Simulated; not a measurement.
Relaxing LaSb2

Level of theory: DFT, r²SCAN, scalar-relativistic, no spin polarisation; plane waves to 500 eV with PAW datasets, 6×6×2 k-mesh, Gaussian smearing of 0.05 eV. The datasets are the program's generated set soft_2.

The chain of runs began from a structure of the Materials Project database, expanded in volume; all values here are this work's own. Such entries can be computed or ordered models and not known phases.

The start:

```xyz
12
Lattice="3.1841 -3.1118 0.0000 3.1841 3.1118 0.0000 0.0000 0.0000 18.8649" Properties=species:S:1:pos:R:3 pbc="T T T"
La    3.1841   -0.8416   16.7741
La    3.1841    0.8416    2.0908
La    3.1841   -2.2702    7.3417
La    3.1841    2.2702   11.5232
Sb    3.1841   -0.8027   10.5924
Sb    3.1841    0.8027    8.2725
Sb    3.1841   -2.3091    1.1599
Sb    3.1841    2.3091   17.7049
Sb    4.7762    0.7988   14.1487
Sb    4.7762   -0.7988    4.7162
Sb    1.5921   -0.7988    4.7162
Sb    1.5921    0.7988   14.1487
```

The steps in volume:

| run | level | k-mesh | kind | V (Å³/atom) | P (GPa) | E − E(final) (meV/atom) | gap on the mesh (eV) |
| --- | --- | --- | --- | --- | --- | --- | --- |
| 1 | PBE, 420 eV | 4×4×1 | cell and atoms relaxed | 30.88 | 0.0 | – | metal |
| 2 | r²SCAN | 6×6×2 | shape and atoms relaxed, volume fixed | 30.88 | 0.5 | 0.4 | metal |
| 3 | r²SCAN | 6×6×2 | shape and atoms relaxed, volume fixed | 31.00 | 0.2 | 0.1 | metal |
| 4 | r²SCAN | 6×6×2 | shape and atoms relaxed, volume fixed | 31.15 | 0.0 | 0.0 | metal |

Cell and atoms are those of this level's equilibrium.

The final structure (symmetry read at 0.01 Å). Symmetry: Cmce, No. 64, orthorhombic system. Conventional cell: a = 6.346 Å, b = 6.230 Å, c = 18.908 Å, α = 90.00°, β = 90.00°, γ = 90.00°. La (site symmetry m) has 9 Sb at 3.21 to 3.55 Å as nearest neighbours. Sb (site symmetry m) is surrounded by 1 Sb at 2.82 Å and 1 La at 3.21 Å. Around Sb (site symmetry 2) lie 4 Sb at 3.11 to 3.17 Å and 4 La at 3.42 to 3.50 Å. (Neighbours are counted to 15 % beyond the shortest distance.)

```tsv
atom	site	symmetry	x	y	z
La	8f	m..	0.5000	0.8651	0.8901
Sb	8f	m..	0.5000	0.8708	0.5612
Sb	8e	.2.	0.7500	0.1304	0.7500
```

At the final geometry the gap, band path included, is zero (metallic). The equation of state gives B0 = 56 GPa and B0′ = 4.4. Against the elements' standard states, run alike and uncorrected, the formation energy is -1.04 eV/atom. The runs in the table took roughly 40 core-minutes.

For elements this heavy, spin–orbit coupling would shift levels and gaps; it isn't included here.
